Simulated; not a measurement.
## Two states of GdCu$_{5}$

```xyz
6
Lattice="5.0915 0.0000 0.0000 -2.5457 4.4093 0.0000 0.0000 0.0000 4.1472" Properties=species:S:1:pos:R:3 pbc="T T T"
Cu   -0.0003    2.9397    0.0000
Cu    2.5455    1.4696    0.0000
Cu    2.5457    0.0000    2.0736
Cu    1.2729    2.2047    2.0736
Cu   -1.2729    2.2047    2.0736
Gd    0.0000    0.0000    0.0000
```

The numbers come from plane-wave PAW DFT: PBE, 420 eV, 5×5×6 Γ-centred k points, fermi-dirac occupations (width 0.1 eV). Nothing was relaxed.

State A: no moments (no spin polarisation). State B: Gd6 up (collinear spin).

**Question.** Which state is lower, and how do they differ?

**Answer.** State B is lower by 1254.1 meV an atom at zero smearing; in free energy at this smearing B lies -1186.4 meV an atom from A.

| state | free energy (meV/atom) | largest moment in a small sphere (μB) | net moment (μB/cell) | gap on mesh (eV) | pressure (GPa) | largest force (eV/Å) |
| --- | --- | --- | --- | --- | --- | --- |
| A | 1186.4 | 0.00 | 0.00 | metal | -1.6 | 0.00 |
| B | 0.0 | 6.96 | 7.30 | metal | -1.9 | 0.00 |

Origin: a database entry at a rescaled volume. Caveats: f shells without a U or exact exchange are poorly placed; open f shell without moments.

Cost: of two timed runs behind this (inputs of 6 atoms), the shorter took 64 s of wall time and the longer 2.4 min, on one thread (processor not recorded). The program was a development build.
